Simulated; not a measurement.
**Calculated with an electronic-structure code: NbIr3, relaxation**

The input file (plane waves):

```yaml
crystal:
  lattice:
    - [3.88864551, 0.0, 0.0]
    - [0.0, 3.88864551, 0.0]
    - [0.0, 0.0, 3.88864551]
  atoms:
    - { symbol: Nb, position: [0.0, 0.0, 0.0] }
    - { symbol: Ir, position: [0.0, 0.5, 0.5] }
    - { symbol: Ir, position: [0.5, 0.0, 0.5] }
    - { symbol: Ir, position: [0.5, 0.5, 0.0] }
  symmetry: { tolerance: 0.0003 }
kpoints:
  mp_grid: { grid: [9, 9, 9], shift: [0, 0, 0] }
magnetization:
  spin_polarized: false
scf:
  occupations: { method: fermi_dirac }
  lower_state_search: "off"
hamiltonian:
  pseudopotentials: { kind: paw }
  xc: pbe
basis:
  ecutwfc: 420
  fft_grid_basis: typed
relax:
  max_steps: 40
  cell: { p_target: 0.0 }
output:
  forces: true
  stress: true
  eigenvalues: true
  bader: true
  populations: true
  elf: true
  write_potential: true
  volumetric_format: npy
  dos:
    e_range: [-12, 8]
    de: 0.05
    projected: { site_lists: { Ir: [Ir], Nb: [Nb] } }
  write_density: true
checkpoint:
  read: saved_state
```

The command:

```bash
dft run input.yaml --threads 2 --pin off --max-ram 2560MiB --backend cpu --events-out ev --progress --plain --runs-dir out
```

Origin of the cell: a database entry, scaled a little.

The smearing width isn't typed, so it takes its default of 0.1 eV.

The saved state is a converged single point of the same cell.

Steps («new basis» is an SCF on plane waves selected anew at the same cell):

| step | ΔF (meV/atom) | max force component (eV/Å) | P (GPa) | volume (Å³) | SCF iterations | step was |
| --- | --- | --- | --- | --- | --- | --- |
| 1 | 0.0 | 0.000 | 8.49 | 58.80 | 6 | accepted |
| 2 | 31.1 | 0.000 | -14.77 | 63.65 | 6 | rejected |
| 3 | -9.5 | 0.000 | -0.83 | 60.48 | 8 | accepted |
| 4 | -9.7 | 0.000 | -0.04 | 60.33 | 6 | accepted |
| 5 | -9.8 | 0.000 | -0.05 | 60.33 | 8 | new basis |
| 6 | -9.8 | 0.000 | 0.00 | 60.32 | 7 | accepted |
| 7 | -9.8 | 0.000 | 0.00 | 60.32 | 7 | new basis |

The starting structure.

Space group Pm-3m (No. 221); the run's cell has a = 3.889 Å, b = 3.889 Å, c = 3.889 Å, α = 90.00°, β = 90.00°, γ = 90.00°. Shortest distances: Ir–Nb 2.75 Å, Ir–Ir 2.75 Å.

After:

Space group Pm-3m (No. 221); the run's cell has a = 3.922 Å, b = 3.922 Å, c = 3.922 Å, α = 90.00°, β = 90.00°, γ = 90.00°. Shortest distances: Ir–Nb 2.77 Å, Ir–Ir 2.77 Å.

```xyz
4
Lattice="3.9218 0.0000 0.0000 0.0000 3.9218 0.0000 0.0000 0.0000 3.9218" Properties=species:S:1:pos:R:3 pbc="T T T"
Nb    0.0000    0.0000    0.0000
Ir    0.0000    1.9609    1.9609
Ir    1.9609    0.0000    1.9609
Ir    1.9609    1.9609    0.0000
```

| Item | Value |
| --- | --- |
| Free energy lowered by | 9.8 meV/atom |
| Volume change | 2.58 % |
| Final pressure | 0.00 GPa |
| Relaxation steps listed | 7 |
| Formation energy (elements under the same functional, gases as molecules, uncorrected) | -0.614 eV/atom |
| Gap on the mesh | none (metal) |

Caveats: no moments, though an odd count or open d shells may carry them; no spin-orbit coupling, though heavy elements are present; the relaxation held the start's symmetry, so the end may be a saddle point.

It ran for 29 s on 2 threads of Arm Neoverse V1, with other jobs on the host, peak memory 0.39 GiB, from a saved density.
